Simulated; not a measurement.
**P3Ir: competing structures**

Computed with an electronic-structure code, DFT PBE, scalar-relativistic, plane waves, PAW. Settings: cutoff 420 eV, Γ-centred meshes no coarser than 0.19 Å⁻¹ for metals and 0.3 Å⁻¹ for insulators (2π included), Gaussian smearing.

All energies are static (0 K, no zero-point motion). The comparison covers the computed candidates alone. For metals, differences of a few meV/atom aren't resolved. No dispersion correction is applied, so the spacing between layers, chains or molecules is poorly fixed, and with it the volume and density (P3Ir P6_3/mmc). Spin–orbit coupling is left out. No run is spin-polarised.

```
#                             started from         space group  atoms  V (Å³/atom)  ΔE (meV/atom)  gap on mesh (eV)
1                            database cell      Im-3 (No. 204)     16         16.5              0              0.13
2  sites of a reported ScCl3 cell, changed       R-3 (No. 148)      8         19.6            464              0.59
3            sites of a reported GeP3 cell      R-3m (No. 166)      8         15.2            535              0.00
4                      Na3As type, changed  P6_3/mmc (No. 194)      8         22.1            886              0.23
5                         BiF3 (D0_3) type     Fm-3m (No. 225)      4         14.0           1133              0.00
```

The lowest structure: Space group Im-3 (No. 204), cubic, a = 8.080 Å. P has 2 P at 2.26–2.35 Å and 2 Ir at 2.36 Å; around Ir lie 6 P at 2.36 Å. Its energy against the elements is -0.680 eV/atom. Formation energies are uncorrected and refer to the lowest elemental structures computed at the same level.

```cif
data_structure
_symmetry_space_group_name_H-M 'Im-3'
_symmetry_Int_Tables_number 204
_cell_length_a 8.0797
_cell_length_b 8.0797
_cell_length_c 8.0797
_cell_angle_alpha 90.000
_cell_angle_beta 90.000
_cell_angle_gamma 90.000
_cell_volume 527.45
loop_
_atom_site_label
_atom_site_type_symbol
_atom_site_symmetry_multiplicity
_atom_site_Wyckoff_symbol
_atom_site_fract_x
_atom_site_fract_y
_atom_site_fract_z
_atom_site_occupancy
P1 P 24 g 0.64550 0.00000 0.13969 1
Ir1 Ir 8 c 0.75000 0.25000 0.25000 1
```

The second: Space group R-3 (No. 148), trigonal, a = 6.592 Å, c = 12.497 Å. Around P lie 2 P at 2.29 Å and 2 Ir at 2.37–2.41 Å; around Ir lie 6 P at 2.37–2.41 Å.

Timing: 9 of the runs behind this took 5.2 s to 4.3 min of wall time each (median 56 s), on 1 to 2 threads of various Arm Neoverse and Intel Xeon processors (where recorded). Launch command of the longest: `dft run input.yaml --threads 1 --pin off --max-ram 2560MiB --backend cpu --events-out ev --progress --plain --runs-dir out`. Some hosts were shared, so the times are rough. The program was a development build.
